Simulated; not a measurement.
MnRh:

```
Rh Mn
1.0
     3.04400    0.00000    0.00000
     0.00000    3.04400    0.00000
     0.00000    0.00000    3.04400
Rh Mn
1 1
Direct
  0.50000 0.50000 0.50000
  0.00000 0.00000 0.00000
```

Base run:

```yaml
Program: an electronic-structure code
Functional: BLYP
Potentials_or_basis: built-in PAW
Cutoff: "420 eV (not typed: the program's choice for these potentials)"
k_mesh: 9 × 9 × 9
Occupations: fermi-dirac, width 0.05 eV
Spin: collinear spin, ferromagnetic start
Starting_moments: "[0.6, 4.0] μB"
```

Its results: band gap on the k mesh none (metal or under the smearing width); pressure 6.5 GPa; net moment 4.09 μB per cell; site moments Rh +0.56; Mn +3.44 μB.

Question: The run is repeated on the same cell with these changes: functional from BLYP to RPBE. What comes out?

Answer: Band gap on the k mesh none (metal or under the smearing width); pressure 2.8 GPa; net moment 4.09 μB per cell; site moments Rh +0.50; Mn +3.51 μB.

Caveats: the PAW data sets come from PBE, with cores solved anew for the run's functional, which leaves a small shift of forces and pressure.

Wall-clock times with 2 atoms in the input: RPBE band structure, 16 s; BLYP band structure, 21 s. They ran on 2 threads of Intel Xeon at 2.5 GHz (Skylake/Cascade Lake). Each time covers all that its run computed. The hosts were shared, and the program was a development build.
